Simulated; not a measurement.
Structures of FeSi₂: which is lowest?

Plane-wave DFT with scalar-relativistic PAW potentials, cutoff 420 eV, Γ-centred meshes chosen by cell and gap, Gaussian smearing with energies taken to zero width. Every cell was relaxed (cell and atoms) in a run of its own, within the symmetry of its start. Functional: PBEsol.

Relaxed structures (starts from databases or built by putting these elements on another compound's sites):
A. Fm-3m, 3 atoms in the computed cell, a = 5.338 Å; sites (symmetry × multiplicity) Si -43m × 8, Fe m-3m × 4; start: built
B. P4/mmm, 3 atoms in the computed cell, a = 2.676 Å, c = 5.106 Å; sites (symmetry × multiplicity) Fe 4/mmm × 1, Si 4mm × 2; start: database

**Question.** Rank them by energy. Could pressure change the order?

**Answer.**
```tsv
structure	group	E − E(lowest) (meV/atom)	V (Å³/atom)	gap on mesh (eV)
B	P4/mmm	0.0	12.19	0.00
A	Fm-3m	135	12.68	0.00
```

B is lowest, 135 meV/atom under A. The lowest is also the densest of these, so pressure wouldn't bring one of the others in at first order. Other structures may lie lower than all of these, and vibrations aren't counted.

Spin polarisation was left out, and a magnetic state may lie lower.

Cost: of two timed runs behind this (PBEsol cell relaxation; inputs of 3 atoms), the shorter took 17 s of wall time and the longer 88 s, on one thread of Arm Neoverse V1 or Intel Xeon at 2.5 GHz (Skylake/Cascade Lake). The hosts were shared, and the program was a development build.
